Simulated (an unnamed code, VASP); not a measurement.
GaSe in VASP and in the unnamed code

```
Ga Se
1.0
     1.88709    1.08951    8.70470
    -1.88709    1.08951    8.70470
     0.00000   -2.17902    8.70470
Ga Se
2 2
Direct
  0.95319 0.95319 0.95319
  0.04646 0.04646 0.04646
  0.24233 0.24233 0.24233
  0.42403 0.42403 0.42403
```

Alike in both runs: task single point; functional r2SCAN; k mesh 3 × 3 × 3; occupations gaussian, width 0.02 eV; no spin polarisation.

```csv
,VASP,unnamed code
version,VASP 6.6.1,unnamed code
potentials or method,"VASP PAW PBE potentials, release 64 (Ga_d, Se)","scalar-relativistic, plane waves, PAW"
plane-wave cutoff (eV),520,500
valence electrons in the cell,38,58
```

```tsv
	VASP	unnamed code	unnamed code less VASP
gap on the k mesh at the Fermi level (eV)	2.21	2.24	+0.026
least direct gap on the mesh (eV)	2.21	2.24	+0.026
pressure (GPa)	1.1	1.0	-0.08
largest component of the traceless stress (GPa)	1.72	1.70	-0.017
rms of the force components (eV/Å)	0.026	0.037	+0.0116
```

Atom by atom the forces differ by 0.012 eV/Å (rms over components). With one functional, cell and mesh, what is left measures potentials, basis and numerics. The two sets of potentials don't hold the same shells in valence.

Caveats: the k mesh is coarse (spacing up to 0.65 Å⁻¹), so the values aren't converged; the PAW data sets were made with another functional, which shifts forces and pressure a little (VASP); an odd mesh through Γ misses points on the zone boundary, where band edges often lie. r2SCAN opens gaps a little over a GGA but as a rule still falls short of measured ones.
